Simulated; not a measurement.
# CrTe (P1): convergence with wavefunction cutoff

Aim: find how far wavefunction cutoff must go before the results for CrTe settle, at PBEsol. This setting moves, with any that are tied to it; all else stays.

All numbers are computed with an electronic-structure code; they aren't measurements. Logs are shortened: lines on timing, memory, paths and dates and some standing lists are left out, and cuts for length are marked.

## 1. The cell of the first run

The typed cell holds 4 atoms: a = 3.981 Å, b = 3.981 Å, c = 6.211 Å, α = 90.00°, β = 90.00°, γ = 120.00°.

The cell isn't the ideal one: atoms moved at random, drawn with an rms of 0.05 Å.

## 2. With wavefunction cutoff 200 eV

The input, input.yaml:

```yaml
crystal:
  lattice:
    - [3.981, 0.0, 0.0]
    - [-1.9905, 3.4476471325, 0.0]
    - [0.0, 0.0, 6.211]
  atoms:
    - { symbol: Te, position: [0.681962, 0.344472, 0.748562] }
    - { symbol: Te, position: [0.343811, 0.663567, 0.24734] }
    - { symbol: Cr, position: [0.010924, 0.009116, 0.489649], spin: 3.0 }
    - { symbol: Cr, position: [0.003522, -0.001484, -0.00107], spin: 3.0 }
hamiltonian:
  xc: pbesol
  pseudopotentials: { kind: paw }
magnetization:
  spin_polarized: true
kpoints:
  mp_grid: { grid: [6, 6, 3] }
scf:
  occupations: { method: methfessel_paxton, width: 0.1 }
output:
  forces: true
  stress: true
  eigenvalues: true
basis:
  ecutwfc: "200 eV"
```

Potentials or basis: built-in PAW.

Launch:

```console
> dft run input.yaml --threads 2 --pin off --max-ram 5632MiB --backend cpu --events-out ev --progress --plain --runs-dir out
```

Wall time 57 s (2 threads of Intel Xeon at 2.50GHz (Skylake/Cascade Lake), shared host); peak memory 0.44 GiB.

What came out:

```
Free energy            : -20469.5452 eV
Pressure               : -4.9 GPa
Largest force          : 0.382 eV/Å
Band gap on the k mesh : none (metal or under the smearing width)
Net moment             : 7.13 μB per cell
Absolute moment        : 7.60 μB per cell
Site moments           : Te -0.09, -0.08; Cr +3.34 μB
```

## 3. With wavefunction cutoff 250 eV

input.yaml: that of step 2 with these lines changed.

```diff
@@ -24,2 +24,2 @@
 basis:
-  ecutwfc: "200 eV"
+  ecutwfc: "250 eV"
```

Potentials or basis: built-in PAW.

Launch:

```console
> dft run input.yaml --threads 2 --pin off --max-ram 5632MiB --backend cpu --events-out ev --progress --plain --runs-dir out
```

Run time: 71 s. Hardware: 2 threads of Intel Xeon at 2.50GHz (Skylake/Cascade Lake), shared host; peak memory 0.49 GiB.

What came out:

```
Free energy            : -20496.0513 eV
Pressure               : 1.9 GPa
Largest force          : 0.367 eV/Å
Band gap on the k mesh : none (metal or under the smearing width)
Net moment             : 7.28 μB per cell
Absolute moment        : 7.71 μB per cell
Site moments           : Te -0.08, -0.07; Cr +3.36, +3.37 μB
```

## 4. With wavefunction cutoff 300 eV

input.yaml: that of step 3 with these lines changed.

```diff
@@ -24,2 +24,2 @@
 basis:
-  ecutwfc: "250 eV"
+  ecutwfc: "300 eV"
```

Launch:

```console
> dft run input.yaml --threads 2 --pin off --max-ram 5632MiB --backend cpu --events-out ev --progress --plain --runs-dir out
```

Wall time 98 s (2 threads of Intel Xeon at 2.50GHz (Skylake/Cascade Lake), shared host); peak memory 0.53 GiB.

Results:

```yaml
Free_energy: -20500.4981 eV
Pressure: 0.4 GPa
Largest_force: 0.381 eV/Å
Band_gap_on_the_k_mesh: none (metal or under the smearing width)
Net_moment: 7.22 μB per cell
Absolute_moment: 7.64 μB per cell
Site_moments: Te -0.08, -0.07; Cr +3.33 μB
```

## 5. With wavefunction cutoff 350 eV

input.yaml: that of step 4 with these lines changed.

```diff
@@ -24,2 +24,2 @@
 basis:
-  ecutwfc: "300 eV"
+  ecutwfc: "350 eV"
```

Launch:

```console
> dft run input.yaml --threads 2 --pin off --max-ram 5632MiB --backend cpu --events-out ev --progress --plain --runs-dir out
```

Run time: 98 s. Hardware: 2 threads of Intel Xeon at 2.50GHz (Skylake/Cascade Lake), shared host; peak memory 0.59 GiB.

What came out:

```
Free energy            : -20501.0695 eV
Pressure               : 0.3 GPa
Largest force          : 0.388 eV/Å
Band gap on the k mesh : none (metal or under the smearing width)
Net moment             : 7.23 μB per cell
Absolute moment        : 7.65 μB per cell
Site moments           : Te -0.08, -0.07; Cr +3.34 μB
```

## 6. With wavefunction cutoff 400 eV

input.yaml: that of step 5 with these lines changed.

```diff
@@ -24,2 +24,2 @@
 basis:
-  ecutwfc: "350 eV"
+  ecutwfc: "400 eV"
```

Potentials or basis: built-in PAW.

Launch:

```console
> dft run input.yaml --threads 2 --pin off --max-ram 5632MiB --backend cpu --events-out ev --progress --plain --runs-dir out
```

It took 1.9 min on 2 threads of Intel Xeon at 2.50GHz (Skylake/Cascade Lake), shared host; peak memory 0.65 GiB.

Results (log left out):

| Quantity | Value |
| --- | --- |
| Free energy | -20501.1170 eV |
| Pressure | 0.3 GPa |
| Largest force | 0.386 eV/Å |
| Band gap on the k mesh | none (metal or under the smearing width) |
| Net moment | 7.23 μB per cell |
| Absolute moment | 7.65 μB per cell |
| Site moments | Te -0.08, -0.07; Cr +3.34 μB |

## 7. With wavefunction cutoff 450 eV

input.yaml: that of step 6 with these lines changed.

```diff
@@ -24,2 +24,2 @@
 basis:
-  ecutwfc: "400 eV"
+  ecutwfc: "450 eV"
```

Launch:

```console
> dft run input.yaml --threads 2 --pin off --max-ram 5632MiB --backend cpu --events-out ev --progress --plain --runs-dir out
```

Wall time 2.1 min (2 threads of Intel Xeon at 2.50GHz (Skylake/Cascade Lake), shared host); peak memory 0.71 GiB.

The run converged. Its results:

```
Free energy            : -20501.1212 eV
Pressure               : 0.3 GPa
Largest force          : 0.386 eV/Å
Band gap on the k mesh : none (metal or under the smearing width)
Net moment             : 7.23 μB per cell
Absolute moment        : 7.65 μB per cell
Site moments           : Te -0.08, -0.07; Cr +3.34 μB
```

## 8. With wavefunction cutoff 500 eV

input.yaml: that of step 7 with these lines changed.

```diff
@@ -24,2 +24,2 @@
 basis:
-  ecutwfc: "450 eV"
+  ecutwfc: "500 eV"
```

Launch:

```console
> dft run input.yaml --threads 2 --pin off --max-ram 5632MiB --backend cpu --events-out ev --progress --plain --runs-dir out
```

It took 2.2 min on 2 threads of Intel Xeon at 2.50GHz (Skylake/Cascade Lake), shared host; peak memory 0.78 GiB.

It converged, with:

```
Free energy            : -20501.1234 eV
Pressure               : 0.3 GPa
Largest force          : 0.386 eV/Å
Band gap on the k mesh : none (metal or under the smearing width)
Net moment             : 7.23 μB per cell
Absolute moment        : 7.65 μB per cell
Site moments           : Te -0.08, -0.07; Cr +3.34 μB
```

## 9. With wavefunction cutoff 600 eV

input.yaml: that of step 8 with these lines changed.

```diff
@@ -24,2 +24,2 @@
 basis:
-  ecutwfc: "500 eV"
+  ecutwfc: "600 eV"
```

Potentials or basis: built-in PAW.

Launch:

```console
> dft run input.yaml --threads 2 --pin off --max-ram 5632MiB --backend cpu --events-out ev --progress --plain --runs-dir out
```

Wall time 2.8 min (2 threads of Intel Xeon at 2.50GHz (Skylake/Cascade Lake), shared host); peak memory 0.92 GiB.

Results (log left out):

| Item | Value |
| --- | --- |
| Free energy | -20501.1249 eV |
| Pressure | 0.3 GPa |
| Largest force | 0.386 eV/Å |
| Band gap on the k mesh | none (metal or under the smearing width) |
| Net moment | 7.23 μB per cell |
| Absolute moment | 7.65 μB per cell |
| Site moments | Te -0.08, -0.07; Cr +3.34 μB |

## 10. With wavefunction cutoff 800 eV

input.yaml: that of step 9 with these lines changed.

```diff
@@ -24,2 +24,2 @@
 basis:
-  ecutwfc: "600 eV"
+  ecutwfc: "800 eV"
```

Potentials or basis: built-in PAW.

Launch:

```console
> dft run input.yaml --threads 2 --pin off --max-ram 5632MiB --backend cpu --events-out ev --progress --plain --runs-dir out
```

Log:

```text
Warning: RAYON_NUM_THREADS=2 ignored (pool sized by the plan → 2); use --threads N
Engine: dft, x86_64-unknown-linux-gnu
Pseudopotentials: kind: paw
Pseudopotential: Te, paw, valence charge 16, recommended cutoff 420 eV (normal), Te.paw
Pseudopotential: Cr, paw, valence charge 14, recommended cutoff 420 eV (normal), Cr.paw
Functional definition: PBEsol
  exchange = pbesol_x
  correlation = pbesol_c
Crystal: 4 atoms, lattice volume = 85.246 Å³
Basis set: ecut = 800 eV, 4343 PW (Γ), exchange–correlation on 80×80×120 points (8 copies of the dense FFT grid, shifted against one another)
Bands: 40, of which v1, the nominal top of the filled ones, is band 30 counted from 1 (29 counted from 0)
Symmetry: 1 space group operations
Space group: P1 (ITA 1), of the structure as read, at distance tolerance 4.4e-5 Å
Magnetic group: BNS 1.1 (UNI 1), of the structure as read, at distance tolerance 4.4e-5 Å
k-points: 56 of 108 (time reversal used)
Non-local potential: Te, projectors of the file, l = 0: 2, l = 1: 2, l = 2: 2, l = 3: 2
Non-local potential: Cr, projectors of the file, l = 0: 3, l = 1: 2, l = 2: 3, l = 3: 1
PAW form: soft (Blöchl's): semilocal exchange-correlation on the pseudo side does not see the compensation charge
PAW frozen core: Te, regenerated for the run's functional, and the local potential with it (the file was generated under x = pbe(κ = 0.804, μ = 0.2195149727645171), c = pbe(β = 0.06672455060314922))
PAW frozen core: Cr, regenerated for the run's functional, and the local potential with it (the file was generated under x = pbe(κ = 0.804, μ = 0.2195149727645171), c = pbe(β = 0.06672455060314922))
PAW one-centre angular grid: Te, 590 points (default); XC on 64 Gauss nodes
PAW one-centre angular grid: Cr, 590 points (default); XC on 64 Gauss nodes
Initial density: superposition of atomic densities (chi_scale 0.1, normalization cell)
Starting moments: Σ|m| = 6 μB on 2 of 4 sites
Initial wavefunctions: pseudopotential atomic-orbital guess
Functional: x = pbesol(κ = 0.804, μ = 0.12345679012345678), c = pbesol(β = 0.046)
SCF iter   1: F=—  HF=-20502.102622 eV  |F-HF|=—  |Δ(HF+E_count)|=         —  Δρ=4.46e-2 (↑3.67e-2 ↓4.46e-2)  dr2=5.53e0  dr2_m=1.01e-1  M=6.068 μB ∫|m|=6.250 μB  β_m=0.30  ethr=3.10e-3  ⟨swp⟩=6.4  Hψ=17696  notcnv=0
Mixer restart at iter 1: flushing history
[... 26 lines left out ...]
SCF iter  21: F=—  HF=-20501.125662 eV  |F-HF|=—  |Δ(HF+E_count)|=   3.11e-5  S|Δr|=    0.00e0  Δρ=8.47e-5 (↑8.47e-5 ↓3.15e-5)  dr2=7.67e-6  dr2_m=1.79e-6  M=7.227 μB ∫|m|=7.639 μB  β_m=0.51  ethr=1.55e-8  ⟨swp⟩=2.0  Hψ=7613  notcnv=0  defer=180
SCF iter  22: F=—  HF=-20501.125662 eV  |F-HF|=—  |Δ(HF+E_count)|=   3.62e-7  S|Δr|=    0.00e0  Δρ=1.37e-5 (↑1.37e-5 ↓1.12e-5)  dr2=3.19e-7  dr2_m=4.60e-8  M=7.228 μB ∫|m|=7.640 μB  β_m=0.67  ethr=1.28e-8  ⟨swp⟩=1.8  Hψ=4729  notcnv=0  defer=180
SCF iter  23: F=-20501.125662 eV  HF=-20501.125662 eV  |F-HF|=3.23e-9  |Δ(HF+E_count)|=   2.74e-8  S|Δr|=    0.00e0  Δρ=2.51e-6 (↑2.35e-6 ↓2.51e-6)  dr2=2.54e-8  dr2_m=7.83e-10  M=7.228 μB ∫|m|=7.640 μB  ethr=1.67e-10  ⟨swp⟩=8.5  Hψ=19788  notcnv=0
SCF 1 converged in 23 iterations: F = -20501.125662 eV  dr2 = 2.54e-8
this state was not tested for a lower state beside it, because cold or Methfessel-Paxton smearing, or corrected tetrahedra, fill the levels in a way that the test cannot read (fill_not_monotonic; see scf.lower_state_search)
SCF converged after 23 iterations
Magnetization: 7.2279 μB (33.6139 up, 26.3861 down)
Absolute magnetization: 7.6484 μB (∫|ρ↑−ρ↓|, with the PAW one-centre terms)
Spin contamination: 0.1555 ħ² per cell (⟨S²⟩ above its minimum at these occupations)
Per-site moments (μB) at R_I (Å): [(-0.07671282506909285, 1.1299218311611101), (-0.0729151234646846, 1.11881367465626), (3.336178719902768, 1.11881367465626), (3.3407656874808795, 1.1299218311611101)]
Free energy (F): -20501.125662 eV
Harris-Foulkes:  -20501.125662 eV  (|F-HF|=3.23e-9)
Internal energy: -20501.127936 eV  (E = F + TS)
E sigma→0 (E₀):  -20501.126230 eV
Entropy (-TS):   0.002275 eV (0.569 meV/atom)
Fermi energy:    13.170571 eV
Step filling:    the computed levels leave a gap of 0.0012 eV = 0.0 smearing widths at the electron count; against every level under it full and every level over it empty, smearing changes F+E_penalty+E_count by -0.565 meV and its σ→0 estimate by -1.133 meV
--- Per-component energies (eV) ---
  E_band       = -859.376556
  E_kinetic    = 1051.240466
  E_local      = -5276.442440  (includes V_loc(G=0)·N_el)
  E_nonlocal   = -440.947380
  E_hartree    = 2812.012942
  E_xc         = -522.381374
  E_vxc        = -561.451458  (∫ρ·V_xc dr)
  E_paw        = -11515.858732  (= ΣΔE_a)
  E_vpaw       = -1255.795083  (= ΣTr[D̂ρ^β])
  E_aug_tail   = 0.000003  (compensation charges beyond the density's cutoff)
  E_ewald      = -6609.821049
  E_core_change = 1.069629  (= ΣΔE_core)
  E_smearing   = 0.002275  (= −TS)
  E_closure    = 0.000000  (closes the sum)
  Σ components = -20501.125662   (vs F -20501.125662, Δ=0.00e0)
--- Forces (eV/Å), atoms counted from 1 ---
  atom   1  Te    -0.07114216    -0.17281903    -0.12547430
  atom   2  Te    -0.14816214     0.18312475    -0.08377100
  atom   3  Cr     0.09085184    -0.10477040     0.36006882
  atom   4  Cr     0.12845191     0.09446456    -0.15082077
  max |Σ_I F_I| component: 2.75e-6 eV/Å
--- Stress (GPa, compression-positive) ---
        0.591114       0.106874       0.000107
        0.106874       1.395351      -0.025861
        0.000107      -0.025862      -0.990873
  P = ⅓ Tr σ = 0.3319 GPa (3.319 kbar)
--- Band table (eV; the first three rows and the last of 112) ---
  k-point 0 ↑: bands = ["-59.4315", "-59.4254", "-30.9673", "-30.9627", "-30.9601", "-30.9550", "-30.9384", "-30.8687", "-24.2591", "-24.2589", "-24.2572", "-24.2562", "-24.2390", "-24.1932", "-24.1925", "-24.1922", "-24.1911", "-24.1775", "-0.5338", "1.3588", "6.2060", "9.0351", "9.0773", "10.3596", "10.9968", "11.0003", "11.2182", "11.2289", "11.9703", "12.0393", "12.1513", "12.2265", "12.7366", "13.1121", "15.1721", "15.2776", "15.5889", "16.3405", "18.0596", "18.2287"]
  k-point 1 ↑: bands = ["-59.4305", "-59.4264", "-30.9659", "-30.9615", "-30.9614", "-30.9563", "-30.9221", "-30.8851", "-24.2591", "-24.2589", "-24.2570", "-24.2560", "-24.2390", "-24.1934", "-24.1926", "-24.1923", "-24.1912", "-24.1775", "-0.1913", "0.7067", "7.4746", "9.3526", "9.3983", "9.7961", "10.2826", "10.3226", "11.1738", "11.1777", "11.5702", "11.5943", "11.7165", "12.4009", "13.4995", "13.5338", "14.7582", "14.8081", "16.4040", "17.5040", "18.3143", "18.4202"]
  k-point 2 ↑: bands = ["-59.4314", "-59.4254", "-30.9685", "-30.9629", "-30.9612", "-30.9555", "-30.9382", "-30.8688", "-24.2590", "-24.2583", "-24.2571", "-24.2560", "-24.2384", "-24.1932", "-24.1925", "-24.1922", "-24.1905", "-24.1769", "-0.2605", "1.4284", "6.5637", "8.7137", "9.1224", "9.6001", "10.4976", "10.5456", "10.5876", "11.3530", "11.7236", "11.8653", "12.0387", "12.3045", "13.0022", "13.6789", "13.9571", "14.9597", "16.6420", "17.7889", "18.2497", "18.6861"]
  k-point 55 ↓: bands = ["-56.0554", "-56.0416", "-27.6510", "-27.6163", "-27.6094", "-27.5976", "-27.5958", "-27.5806", "-24.2754", "-24.2720", "-24.2694", "-24.2675", "-24.2566", "-24.2094", "-24.2062", "-24.2055", "-24.2037", "-24.1945", "1.2018", "1.3607", "6.8896", "7.4177", "9.7860", "10.0121", "10.2018", "10.3158", "12.8614", "13.9779", "14.7214", "14.7745", "14.8464", "15.0267", "15.2423", "15.7398", "15.8383", "15.8868", "16.6360", "17.4666", "19.4346", "19.6251"]
```

Run time: 3.6 min. Hardware: 2 threads of Intel Xeon at 2.50GHz (Skylake/Cascade Lake), shared host; peak memory 1.2 GiB.

What came out:

```
Free energy            : -20501.1257 eV
Pressure               : 0.3 GPa
Largest force          : 0.386 eV/Å
Band gap on the k mesh : none (metal or under the smearing width)
Net moment             : 7.23 μB per cell
Absolute moment        : 7.65 μB per cell
Site moments           : Te -0.08, -0.07; Cr +3.34 μB
```

## 11. Result

| wavefunction cutoff | energy less the tightest run, at zero smearing (meV/atom) | pressure (GPa) | largest force (eV/Å) | absolute moment (μB) | SCF cycles | CPU time (s) | peak memory (GiB) |
| --- | --- | --- | --- | --- | --- | --- | --- |
| 200 eV | 7895.28 | -4.91 | 0.382 | 7.60 | 23 | 70 | 0.44 |
| 250 eV | 1268.61 | 1.87 | 0.367 | 7.71 | 21 | 80 | 0.49 |
| 300 eV | 156.90 | 0.39 | 0.381 | 7.64 | 23 | 100 | 0.53 |
| 350 eV | 14.05 | 0.34 | 0.388 | 7.65 | 23 | 120 | 0.59 |
| 400 eV | 2.16 | 0.35 | 0.386 | 7.65 | 23 | 140 | 0.65 |
| 450 eV | 1.10 | 0.34 | 0.386 | 7.65 | 23 | 160 | 0.71 |
| 500 eV | 0.56 | 0.34 | 0.386 | 7.65 | 23 | 190 | 0.78 |
| 600 eV | 0.20 | 0.33 | 0.386 | 7.65 | 23 | 250 | 0.92 |
| 800 eV | 0.00 | 0.33 | 0.386 | 7.65 | 23 | 330 | 1.2 |

Against the tightest run, the energy stays within 1 meV/atom from 500 eV on; the pressure stays within 0.1 GPa from 300 eV on; the largest force stays within 0.005 eV/Å from 300 eV on; the absolute moment stays within 0.02 μB from 300 eV on. The tightest run that finished is the yardstick and may itself not be fully converged.

Caveats: only a ferromagnetic start was run, and an antiferromagnetic order may lie lower in energy; the PAW data sets come from PBE, with cores solved anew for the run's functional, which leaves a small shift of forces and pressure.
